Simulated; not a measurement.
## Zn3Ge under changes of volume

One of the cells (15.519 Å³/atom); the others are scaled copies at fixed shape and fractional positions:

```
Ge Zn
1.0
    -1.97323    1.97323    3.98572
     1.97323   -1.97323    3.98572
     1.97323    1.97323   -3.98572
Ge Zn
1 3
Cartesian
  0.0000 0.0000 0.0000
  0.0000 0.0000 3.9857
  1.9732 0.0000 1.9929
  0.0000 1.9732 1.9929
```

The cell comes from a database or a generator and needn't be the stable form of this composition.

* Program: an electronic-structure code
* Functional: PBE
* Potentials or basis: built-in PAW
* Cutoff: 420 eV (not typed: the program's choice for these potentials)
* k mesh: 10 × 10 × 10
* Occupations: fermi-dirac, width 0.05 eV
* Spin: no spin polarisation

```csv
volume (Å³/atom),energy over the lowest point (meV/atom),pressure (GPa)
14.588,?,?
14.898,32.23,7.8
15.209,19.16,5.8
15.519,9.82,4.0
15.829,3.79,2.4
16.140,0.64,1.0
16.450,0.00,-0.3
```

What does the run at 14.588 Å³/atom give?

Energy over the lowest point 49.46 meV/atom; pressure 10.1 GPa.

Worked out: A Birch-Murnaghan fit of order 3 (a polynomial in V^(-2/3)) to the other rows has its minimum at 16.38 Å³/atom with B0 = V·E''(V) = 62 GPa and B' = 5.9 at fixed shape and positions, which overstates the stiffness. It gives 49.53 meV/atom at 14.588 Å³/atom, against the run's 49.46, and -dE/dV = 10.1 GPa, against 10.1.

Energies are extrapolated to zero smearing.

Timing: 7 timed runs behind this (PBE single point; inputs of 4 atoms) took 5.9 to 7.8 s of wall time each (median 6.2 s), on 2 threads of Arm Neoverse V1. Launch command: `dft run input.yaml --threads 2 --pin off --max-ram 5120MiB --backend cpu --events-out ev --progress --plain --runs-dir out`. The hosts were shared, and the program was a development build.
